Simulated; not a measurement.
**Forms of TiB: one energy to predict**

Computed with DFT PBE, scalar-relativistic, plane waves, PAW. All cells share a 420 eV cutoff and Γ-centred k meshes spaced at most about 0.3 Å⁻¹ (about 0.25 or finer for metals, 2π included). No spin polarisation.

Temperature and zero-point effects are left out. Rows are sorted by volume; energies count from the lowest form computed. Coordination counts B atoms around Ti (those within 1.25 times the shortest such distance or 1.15 times the sum of covalent radii, 1.27 where that leaves under three). The table shows 5 of 9 forms computed.

```csv
row,form,source,atoms,coordination,V (Å³/atom),gap on mesh (eV),ΔE (meV/atom)
1,"CuAu (L1_0) type, P4/mmm",invented,2,Ti 8,10.6,0,?
2,"CrB type, Cmcm",invented,4,Ti 7,10.6,0,5
3,"FeB type, Pnma",COD,8,Ti 7,10.7,0,0
4,P4/mmm,invented,4,Ti 8,11.0,0,645
5,"rock salt type, Fm-3m",invented,2,Ti 6,11.6,0,517
```

The cell of row 1:

Space group P4/mmm (No. 123). a = 2.573 Å, b = 2.573 Å, c = 3.215 Å, α = 90.00°, β = 90.00°, γ = 90.00°
```tsv
atom	site	symmetry	x	y	z
Ti	1a	4/mmm	0.0000	0.0000	0.0000
B	1d	4/mmm	0.5000	0.5000	0.5000
```

**Question.** Estimate the missing energy, and say where the row ranks.

**Answer.** 0.70 eV/atom, which puts it above row 4, the highest in the table. Counting B atoms around Ti, row 1 has Ti 8 and the lowest form (row 3) has Ti 7. The lowest form (row 3) holds B–B chains (shortest 1.81 Å); in row 1 the shortest B–B distance is 2.57 Å.

The lowest form is a structure that the Crystallography Open Database (COD) lists.

Cells relaxed within their symmetry can be saddle points. Some candidate types were left out of the draw beforehand, so a known form may be missing.

The energies separate structures with boron chains from those without them. The FeB and CrB types differ by only 5 meV/atom, as expected for two arrangements of similar boron-centred Ti prisms linked by zigzag B–B chains. This near-degeneracy fits the stacking faults and CrB-type intergrowths known in TiB, but it is too small to settle firmly which form is preferred.

Boron has too few valence electrons to be satisfied as an isolated anion, so it gains from covalent 2p overlap along the chains, supplemented by Ti 3d–B 2p bonding. Rock salt lacks the B–B bonds, and in the CuAu-type cell a separation of 2.57 Å is far too long to replace them. That cell also places Ti atoms only 2.573 Å apart, well inside the usual metallic contact, which probably helps push it above rock salt despite its higher Ti–B coordination. Neither dense packing nor more boron neighbours around Ti is therefore a reliable guide to low energy here.
